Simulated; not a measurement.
WN2:

```
W N
1.0
     2.91641    0.00000    0.00000
    -1.45821    2.52569    0.00000
     0.00000    0.00000    3.90111
W N
1 2
Direct
  0.66667 0.33333 0.50000
  0.00000 0.00000 0.18175
  0.00000 0.00000 0.81825
```

The cell comes from a database or a generator and needn't be the stable form of this composition.

Base run:

```yaml
Program: an electronic-structure code
Functional: RPBE
Potentials_or_basis: built-in PAW
Cutoff: "420 eV (not typed: the program's choice for these potentials)"
k_mesh: 10 × 10 × 7
Occupations: fermi-dirac, width 0.05 eV
Spin: no spin polarisation
```

Its results: pressure 8.3 GPa; largest force 0.009 eV/Å.

Problem. The run is repeated on the same cell with these changes: functional from RPBE to PBEsol. What comes out?

Solution. Pressure -6.1 GPa; largest force 0.008 eV/Å.

PBEsol binds more tightly than RPBE, so the same cell stands under less pressure.

Caveats: the PAW data sets come from PBE, with cores solved anew for the run's functional, which leaves a small shift of forces and pressure.

Wall-clock times with 3 atoms in the input: PBEsol band structure, 3.6 s; RPBE band structure, 5.1 s. They ran on 2 threads of Intel Xeon at 2.7 GHz. The times give a sense of scale, and aren't a controlled comparison. The hosts were shared with other jobs. The program was a development build.
